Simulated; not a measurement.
# CsSn2Br5 — Sn-119 Mössbauer parameters

Cell: a computed structure from the Materials Project (it need not be an observed phase).

Space group I4/mcm (No. 140); a = 8.5529, c = 15.7716 Å.

| site | Wyckoff | site symmetry | x | y | z |
| --- | --- | --- | --- | --- | --- |
| Cs | 4a | 422 | 0.0000 | 0.0000 | 0.2500 |
| Sn | 8h | m.2m | 0.6851 | 0.1851 | 0.0000 |
| Br7 | 16l | ..m | 0.3393 | 0.8393 | 0.6264 |
| Br13 | 4c | 4/m.. | 0.0000 | 0.0000 | 0.5000 |

One atom of each set is listed; the run and its k-mesh use a cell of 16 atoms with edges of 9.94, 9.94, 9.94 Å.

Level of theory: DFT, r2SCAN, plane waves and PAW, scalar-relativistic, 500 eV cutoff, Γ-centred 5×5×5 k-points, Fermi–Dirac smearing 0.02 eV.

Isomer shifts (against SnO₂) follow from the electron density at the nucleus, δ = α(ρ − ρ₀), with α = 0.093 mm s⁻¹ a₀³ and ρ₀ = 183072.84 a₀⁻³ from a line fitted to 8 measured compounds at this level of theory (rms miss 0.14 mm/s). ΔE_Q = ½eQV_zz(1 + η²/3)^½ with Q = -0.132 b for the 23.9 keV state.

Task: What would the Sn-119 spectrum's parameters be?

Result: 

```tsv
site	atoms	first shell	ρ − ρ₀ (a₀⁻³)	δ (mm/s)	ΔE_Q (mm/s)	η
Sn	4	2 Br at 2.73 Å; also 2 Br at 3.12 Å	42.1	3.91	-1.33	0.60
```

The shift of Sn is typical of Sn(II), and the large splitting points to a stereochemically active lone pair.

Without spin–orbit coupling (the program notes it for Sn) the gradients can shift by some per cent, and by up to a factor of two, as the program warns. With these PAW files V_zz is typically within 2 to 3 % of all-electron values, but misses above 10 % occur on Sn. Shifts outside the range of the fitted compounds (-0.5 to 3.2 mm/s for Sn) are extrapolations.

The run behind this (16 atoms in its input) took 98 s of wall time on one thread of Intel Xeon 6975P-C (Granite Rapids). Launch command: `dft run input.yaml --threads 1 --pin off --max-ram 2560MiB --backend cpu --events-out ev --progress --plain --runs-dir out`. The host was shared with other jobs. The program was a development build.
